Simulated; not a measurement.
# SnAs (Fm-3m): a series of runs

The runs below take SnAs through single point, relaxation of cell and atoms, with PBE, BLYP+D3(BJ).

Program: an electronic-structure code. These are calculated values, not measurements. Logs are shortened: lines on timing, memory, paths and dates and some standing lists are left out, and cuts for length are marked.

## Step 1: The crystal as given

It takes space group Fm-3m (No. 225, cubic). Conventional cell: a = 5.681 Å, b = 5.681 Å, c = 5.681 Å, α = 90.00°, β = 90.00°, γ = 90.00°. Sn (site symmetry m-3m) is surrounded by 6 As at 2.84 Å. As (site symmetry m-3m) has 6 Sn at 2.84 Å as nearest neighbours.

## Step 2: Single point, PBE

input.yaml reads:

```yaml
crystal:
  lattice:
    - [0.0, 2.8405, 2.8405]
    - [2.8405, 0.0, 2.8405]
    - [2.8405, 2.8405, 0.0]
  atoms:
    - { symbol: Sn, position: [0.0, 0.0, 0.0] }
    - { symbol: As, position: [0.5, 0.5, 0.5] }
kpoints:
  mp_grid: { grid: [4, 4, 4] }
scf:
  occupations: { method: fermi_dirac, width: 0.04 }
hamiltonian:
  xc: pbe
  pseudopotentials: { kind: all_electron, lapw: { basis_error: 0.004 } }
output:
  forces: true
  stress: true
  eigenvalues: true
```

Potentials or basis: all-electron LAPW, scalar-relativistic.

Command:

```console
$ dft run input.yaml --threads 1 --pin off --max-ram 3072MiB --backend cpu --events-out ev --progress --plain --runs-dir out
```

What it wrote:

```text
Warning: RAYON_NUM_THREADS=1 ignored (pool sized by the plan → 1); use --threads N
LAPW: plane waves up to 7.077 Å⁻¹, error target 4.0e-3 eV per atom; small_component_spin mean_spin; As in spheres of 1.365 Å, 23 of its electrons in bands, Dirac shells []; Sn in spheres of 1.476 Å, 22 of its electrons in bands, Dirac shells [] (how accurate: hamiltonian.pseudopotentials.lapw.basis_error, Limitations)
Engine: dft, aarch64-unknown-linux-gnu
Pseudopotentials: kind: all_electron
Pseudopotential: Sn, LAPW, valence charge 22, lapw/all_electron/scalar/gaussian/Sn, Koelling and Harmon's equation, gaussian nucleus
Pseudopotential: As, LAPW, valence charge 23, lapw/all_electron/scalar/gaussian/As, Koelling and Harmon's equation, gaussian nucleus
Functional definition: PBE
  parameter kappa = 0.804
  parameter beta = 0.06672455060314922
  exchange = pbe_x(kappa = kappa, mu = beta*pi^2/3)
  correlation = pbe_c(beta = beta)
Crystal: 2 atoms, lattice volume = 45.837 Å³
Basis set: ecut = 190.8069520626114 eV, 283 PW (Γ), exchange–correlation at level 2
Bands: 27, of which v1, the nominal top of the filled ones, is band 23 counted from 1 (22 counted from 0)
Symmetry: 48 space group operations
Space group: Fm-3m (ITA 225), of the structure as read, at distance tolerance 3.6e-5 Å
k-points: 8 of 64
Non-local potential: Sn, projectors of the file, none
Non-local potential: As, projectors of the file, none
Initial density: superposition of atomic densities (chi_scale 0.1, normalization cell, long waves kept (reshape's long-wave potential 0.00 eV rms))
Initial wavefunctions: plane waves of lowest kinetic energy (no species holds an atomic orbital)
Functional: x = pbe(κ = 0.804, μ = 0.2195149727645171), c = pbe(β = 0.06672455060314922)
iter 1 solved again at ethr=8.24e-4 eV; its pass at ethr=1.00e-1 eV (dr2=3.71e-1 eV) is discarded
SCF iter   1: F=—  HF=-229613.570653 eV  |F-HF|=—  |Δ(HF+E_count)|=         —  Δρ=2.13e-2  dr2=3.71e-1  ethr=8.24e-4  ⟨swp⟩=2.1  Hψ=1375  notcnv=0
preconditioner: auto → none  [insulator: Δε(μ)=1.200 eV  Ē_g=18.160 eV  σ=0.040 eV  W_gap=0.76  n_scr=14 (ndim 8)  ℏωp=23.9 eV  f_vac=0.000  D(μ)=1.21/eV (n_scr^D=8)  ε∞_Penn≈2.7]
iter 2 solved again at ethr=3.03e-5 eV; its pass at ethr=8.24e-4 eV (dr2=1.36e-2 eV) is discarded
SCF iter   2: F=—  HF=-229613.462511 eV  |F-HF|=—  |Δ(HF+E_count)|=   1.08e-1  Δρ=6.29e-3  dr2=1.37e-2  ethr=3.03e-5  ⟨swp⟩=2.0  Hψ=1119  notcnv=0
SCF iter   3: F=—  HF=-229613.459392 eV  |F-HF|=—  |Δ(HF+E_count)|=   3.12e-3  Δρ=3.61e-3  dr2=6.11e-3  ethr=3.03e-5  ⟨swp⟩=2.0  Hψ=661  notcnv=0
SCF iter   4: F=—  HF=-229613.460695 eV  |F-HF|=—  |Δ(HF+E_count)|=   1.30e-3  Δρ=1.13e-3  dr2=5.54e-4  ethr=1.36e-5  ⟨swp⟩=2.0  Hψ=639  notcnv=0
SCF iter   5: F=—  HF=-229613.460661 eV  |F-HF|=—  |Δ(HF+E_count)|=   3.46e-5  Δρ=1.93e-4  dr2=1.94e-5  ethr=1.23e-6  ⟨swp⟩=2.2  Hψ=639  notcnv=0
SCF iter   6: F=—  HF=-229613.460669 eV  |F-HF|=—  |Δ(HF+E_count)|=   8.07e-6  Δρ=3.29e-5  dr2=6.35e-7  ethr=4.31e-8  ⟨swp⟩=2.5  Hψ=643  notcnv=0
SCF iter   7: F=-229613.460669 eV  HF=-229613.460669 eV  |F-HF|=2.91e-8  |Δ(HF+E_count)|=   6.27e-7  Δρ=5.90e-6  dr2=1.07e-8  ethr=1.41e-9  ⟨swp⟩=3.0  Hψ=667  notcnv=0
SCF 1 converged in 7 iterations: F = -229613.460669 eV  dr2 = 1.07e-8
SCF converged after 7 iterations
Free energy (F): -229613.460669 eV
Harris-Foulkes:  -229613.460669 eV  (|F-HF|=2.91e-8)
Internal energy: -229613.455034 eV  (E = F + TS)
E sigma→0 (E₀):  -229613.457852 eV
Entropy (-TS):   -0.005635 eV (-2.818 meV/atom)
Fermi energy:    12.925998 eV
--- Per-component energies (eV) ---
  E_band       = -1924.520489
  E_kinetic    = 239683.239776
  E_xc         = -6780.834410
  E_electrostatic = -462515.860400  (all electrons and nuclei)
  E_smearing   = -0.005635  (= −TS)
  E_closure    = 0.000000  (closes the sum)
  E_atoms      = -229604.869259  (free atoms, spherical and without spin; not in F)
  Σ components = -229613.460669   (vs F -229613.460669, Δ=0.00e0)
  Basis errors (estimates in eV, not in F): energy 1.4e-3 per atom: plane waves 1.3e-3 (7.2e-4 summed), levels above the bands 4.1e-73, relativity 2.3e-7, radial functions 1.1e-4, core shells 8.2e-9; eigenvalues (radial functions only) 1.9e-5; not estimated: angular momenta, meshes, grids; target (lapw.basis_error) 4.0e-3; muffin-tin radii As 1.365 Å, Sn 1.476 Å
--- Forces (eV/Å), atoms counted from 1 ---
  atom   1  Sn    -0.00000000     0.00000000    -0.00000000
  atom   2  As     0.00000000    -0.00000000     0.00000000
  max |Σ_I F_I| component: 1.31e-30 eV/Å
--- Stress (GPa, compression-positive) ---
        4.315900       0.000000      -0.000000
        0.000000       4.315900       0.000000
       -0.000000       0.000000       4.315900
  P = ⅓ Tr σ = 4.3159 GPa (43.159 kbar)
--- Band table (eV; the first three rows and the last of 8) ---
  k-point 0: bands = ["-171.5691", "-116.0732", "-114.9413", "-114.9413", "-114.9413", "-71.8611", "-71.8611", "-71.8611", "-21.9835", "-21.9835", "-21.9773", "-21.9773", "-21.9773", "-8.1085", "-8.1085", "-8.1017", "-8.1017", "-8.1017", "0.1669", "11.0296", "12.3962", "12.3962", "12.3962", "19.1058", "19.1058", "19.1058", "19.5462"]
  k-point 1: bands = ["-171.5691", "-116.0732", "-114.9413", "-114.9413", "-114.9413", "-71.8611", "-71.8611", "-71.8611", "-21.9832", "-21.9832", "-21.9770", "-21.9768", "-21.9768", "-8.1171", "-8.1171", "-8.1000", "-8.0899", "-8.0899", "0.9158", "7.6021", "12.5182", "12.5182", "14.2444", "16.5394", "16.5394", "17.0221", "20.1453"]
  k-point 2: bands = ["-171.5691", "-116.0732", "-114.9413", "-114.9413", "-114.9413", "-71.8612", "-71.8611", "-71.8611", "-21.9829", "-21.9829", "-21.9768", "-21.9762", "-21.9762", "-8.1265", "-8.1265", "-8.0987", "-8.0773", "-8.0773", "2.3253", "4.9093", "12.8820", "12.8820", "14.4343", "14.8787", "14.8787", "16.0313", "23.5057"]
  k-point 7: bands = ["-171.5691", "-116.0732", "-114.9413", "-114.9413", "-114.9413", "-71.8612", "-71.8612", "-71.8611", "-21.9836", "-21.9826", "-21.9766", "-21.9766", "-21.9755", "-8.1467", "-8.1088", "-8.0918", "-8.0918", "-8.0665", "3.1203", "6.3868", "8.5661", "8.5661", "14.4742", "15.7425", "19.5390", "19.5390", "22.5602"]
```

Run time: 2.5 s. Hardware: 1 thread of Arm Neoverse V1, shared host; peak memory 0.22 GiB.

What came out:

```
Free energy            : -229613.4607 eV
Pressure               : 4.3 GPa
Band gap on the k mesh : none (metal or under the smearing width)
```

Caveat: the k mesh is coarse (spacing up to 0.48 Å⁻¹), so the values aren't converged; the k mesh is thin for a metal, which can move the energy by tens of meV per atom.

## Step 3: Single point, PBE

input.yaml reads:

```yaml
crystal:
  lattice:
    - [0.0, 2.8405, 2.8405]
    - [2.8405, 0.0, 2.8405]
    - [2.8405, 2.8405, 0.0]
  atoms:
    - { symbol: Sn, position: [0.0, 0.0, 0.0] }
    - { symbol: As, position: [0.5, 0.5, 0.5] }
kpoints:
  mp_grid: { grid: [8, 8, 8] }
scf:
  occupations: { method: gaussian, width: 0.022 }
hamiltonian:
  xc: pbe
  pseudopotentials: { kind: all_electron, lapw: { basis_error: 0.001 } }
output:
  forces: true
  stress: true
  eigenvalues: true
```

Potentials or basis: all-electron LAPW, scalar-relativistic.

Command:

```console
$ dft run input.yaml --threads 1 --pin off --max-ram 3072MiB --backend cpu --events-out ev --progress --plain --runs-dir out
```

What it wrote:

```text
Warning: RAYON_NUM_THREADS=1 ignored (pool sized by the plan → 1); use --threads N
LAPW: plane waves up to 7.728 Å⁻¹, error target 1.0e-3 eV per atom; small_component_spin mean_spin; As in spheres of 1.371 Å, 23 of its electrons in bands, Dirac shells []; Sn in spheres of 1.469 Å, 22 of its electrons in bands, Dirac shells [] (how accurate: hamiltonian.pseudopotentials.lapw.basis_error, Limitations)
[... 5 set-up lines as earlier in the session ...]
[... 47 lines left out ...]
--- Stress (GPa, compression-positive) ---
        4.881229       0.000000      -0.000000
        0.000000       4.881229      -0.000000
       -0.000000      -0.000000       4.881229
  P = ⅓ Tr σ = 4.8812 GPa (48.812 kbar)
--- Band table (eV; the first three rows and the last of 29) ---
  k-point 0: bands = ["-171.6012", "-116.0550", "-114.9735", "-114.9735", "-114.9735", "-71.8429", "-71.8429", "-71.8429", "-22.0164", "-22.0164", "-22.0099", "-22.0099", "-22.0099", "-8.0922", "-8.0922", "-8.0837", "-8.0837", "-8.0837", "0.1540", "11.0201", "12.3828", "12.3828", "12.3828", "19.1050", "19.1050", "19.1050", "19.5412"]
  k-point 1: bands = ["-171.6012", "-116.0550", "-114.9735", "-114.9735", "-114.9735", "-71.8429", "-71.8429", "-71.8429", "-22.0163", "-22.0163", "-22.0099", "-22.0098", "-22.0098", "-8.0943", "-8.0943", "-8.0832", "-8.0807", "-8.0807", "0.3452", "9.5831", "12.4045", "12.4045", "13.4375", "18.0429", "18.0429", "18.1083", "19.5937"]
  k-point 2: bands = ["-171.6012", "-116.0550", "-114.9735", "-114.9735", "-114.9735", "-71.8429", "-71.8429", "-71.8429", "-22.0161", "-22.0161", "-22.0097", "-22.0095", "-22.0095", "-8.1006", "-8.1006", "-8.0821", "-8.0721", "-8.0721", "0.9017", "7.5943", "12.5044", "12.5044", "14.2349", "16.5378", "16.5378", "17.0148", "20.1354"]
  k-point 28: bands = ["-171.6012", "-116.0550", "-114.9735", "-114.9735", "-114.9735", "-71.8430", "-71.8430", "-71.8429", "-22.0165", "-22.0156", "-22.0093", "-22.0093", "-22.0082", "-8.1305", "-8.0925", "-8.0739", "-8.0739", "-8.0485", "3.0973", "6.3898", "8.5574", "8.5574", "14.4606", "15.7422", "19.5265", "19.5265", "22.5546"]
```

Run time: 8.2 s. Hardware: 1 thread of Arm Neoverse V1, shared host; peak memory 0.28 GiB.

What came out:

```yaml
Free_energy: -229613.4003 eV
Pressure: 4.9 GPa
Band_gap_on_the_k_mesh: none (metal or under the smearing width)
```

Levels at points of the mesh, in eV from the Fermi level:
```
             k point  band 21  band 22  band 23  band 24  band 25  band 26
  (0.00, 0.00, 0.00)    -1.06    -1.06    -1.06     5.67     5.67     5.67
 (0.00, 0.00, -0.50)    -0.57    -0.57     0.99     1.44     1.44     2.58
(0.00, -0.50, -0.50)    -5.44    -3.32    -3.32     2.76     7.79     7.79
```

## Step 4: Relaxation of cell and atoms, BLYP+D3(BJ)

input.yaml: that of step 3 with these lines changed.

```diff
@@ -11,5 +11,6 @@
 scf:
-  occupations: { method: gaussian, width: 0.022 }
+  occupations: { method: fermi_dirac, width: 0.05 }
 hamiltonian:
-  xc: pbe
+  xc: blyp
+  dispersion: d3bj
   pseudopotentials: { kind: all_electron, lapw: { basis_error: 0.001 } }
@@ -18,2 +19,5 @@
   stress: true
-  eigenvalues: true
+relax:
+  f_tol: 0.01
+  max_steps: 60
+  cell: {}
```

Command:

```console
$ dft run input.yaml --threads 1 --pin off --max-ram 3072MiB --backend cpu --events-out ev --progress --plain --runs-dir out
```

It took 29 s on 1 thread of Arm Neoverse V1, shared host; peak memory 0.32 GiB.

It converged, with:

| Property | Result |
| --- | --- |
| Free energy | -229642.1222 eV |
| Relaxed volume | 23.93 Å³/atom |
| Relaxed cell | a = 4.075 Å, b = 4.075 Å, c = 4.075 Å, α = 60.00°, β = 60.00°, γ = 60.00° |
| Space group after relaxing (to 0.05 Å) | Fm-3m (No. 225) |
| Energy gained by relaxing | 9.7 meV/atom |
| Ionic steps | 5 |
| Pressure after relaxing | 0.0 GPa |

The path:
```
step  energy change (eV)  largest force (eV/Å)  volume (Å³)
   1              0.0000                0.0000        45.84
   2             -0.0050                0.0000        49.77
   3             -0.0193                0.0000        48.02
   4             -0.0194                0.0000        47.86
   5             -0.0194                0.0000        47.86
```

Final structure:
```yaml
crystal:
  lattice:
    - [0.00000, 2.88178, 2.88178]
    - [2.88178, 0.00000, 2.88178]
    - [2.88178, 2.88178, 0.00000]
  atoms:
    - { symbol: Sn, position: [0.00000, 0.00000, 0.00000] }
    - { symbol: As, position: [0.50000, 0.50000, 0.50000] }
```

Zero-point motion and thermal expansion aren't in these numbers.

## Step 5: The runs side by side

```csv
task,level,cell,k mesh,cutoff (eV),smearing,basis error allowed,mesh quality,gap on the mesh (eV),pressure (GPa)
single point,PBE,as given,4 × 4 × 4,191,fermi-dirac 0.04 eV,0.004 eV/atom,coarse,none,4.3
single point,PBE,as given,8 × 8 × 8,228,gaussian 0.022 eV,0.001 eV/atom,not flagged,none,4.9
relaxation of cell and atoms,BLYP+D3(BJ),relaxed,8 × 8 × 8,-,fermi-dirac 0.05 eV,0.001 eV/atom,not flagged,-,0.0
```

Alike in all rows: potentials or basis all-electron LAPW, scalar-relativistic; no spin polarisation.

Caveats: some runs use coarse meshes; the k mesh is thin for a metal, which can move the energy by tens of meV per atom (some runs).

Compare energies only between runs with the same functional and basis.
